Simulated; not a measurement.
Level of theory: DFT PBE, scalar-relativistic, plane waves, PAW, and for the lanthanide a 4f-in-core norm-conserving potential. All cells share a 690 eV cutoff and Γ-centred k meshes spaced at most about 0.3 Å⁻¹ (about 0.25 or finer for metals, 2π included). No spin polarisation.

Each guess is relaxed in cell and atoms at zero pressure, on a coarse mesh first where it starts far from rest and then on a converged one. The steps can't lower the symmetry of the start, but it can rise. Energies are static (0 K, no zero-point motion).

Two unrelaxed guesses for TmN:

A.

```cif
data_structure
_symmetry_space_group_name_H-M 'Pm-3m'
_symmetry_Int_Tables_number 221
_cell_length_a 3.2392
_cell_length_b 3.2392
_cell_length_c 3.2392
_cell_angle_alpha 90.000
_cell_angle_beta 90.000
_cell_angle_gamma 90.000
_cell_volume 33.99
loop_
_atom_site_label
_atom_site_type_symbol
_atom_site_symmetry_multiplicity
_atom_site_Wyckoff_symbol
_atom_site_fract_x
_atom_site_fract_y
_atom_site_fract_z
_atom_site_occupancy
Tm1 Tm 1 a 0.00000 0.00000 0.00000 1
N1 N 1 b 0.50000 0.50000 0.50000 1
```

B.

```cif
data_structure
_symmetry_space_group_name_H-M 'F-43m'
_symmetry_Int_Tables_number 216
_cell_length_a 5.0392
_cell_length_b 5.0392
_cell_length_c 5.0392
_cell_angle_alpha 90.000
_cell_angle_beta 90.000
_cell_angle_gamma 90.000
_cell_volume 127.96
loop_
_atom_site_label
_atom_site_type_symbol
_atom_site_symmetry_multiplicity
_atom_site_Wyckoff_symbol
_atom_site_fract_x
_atom_site_fract_y
_atom_site_fract_z
_atom_site_occupancy
Tm1 Tm 4 c 0.25000 0.25000 0.25000 1
N1 N 4 a 0.00000 0.00000 0.00000 1
```

Question: Where do they end, and which end is lower?

Answer: B ends lower, by 0.74 eV/atom. A: Pm-3m at 17.0 Å³/atom → Pm-3m (caesium chloride type) at 12.7 Å³/atom; B: F-43m at 16.0 Å³/atom → F-43m (zinc blende type) at 17.2 Å³/atom. Counting N atoms around Tm (those within 1.25 times the shortest such distance or 1.15 times the sum of covalent radii, 1.27 where that leaves under three), the end of A has Tm 8 and the end of B has Tm 4. End of A. Conventional cell: a = 2.942 Å. Around Tm lie 8 N at 2.55 Å and 6 Tm at 2.94 Å; around N lie 8 Tm at 2.55 Å and 6 N at 2.94 Å. End of B. Conventional cell: a = 5.163 Å. Tm is surrounded by 4 N at 2.24 Å; N has 4 Tm at 2.24 Å.

Ends held by symmetry can be saddle points. Neither end is the lowest form computed: that has the rock salt type, space group Fm-3m (No. 225), is reached from a cell as deposited in COD and lies 253 meV/atom below the better end.

Some types were kept out of the candidates beforehand, so the set may lack a known form.

The lanthanide is trivalent by construction, without f bands, f moments or other valences.
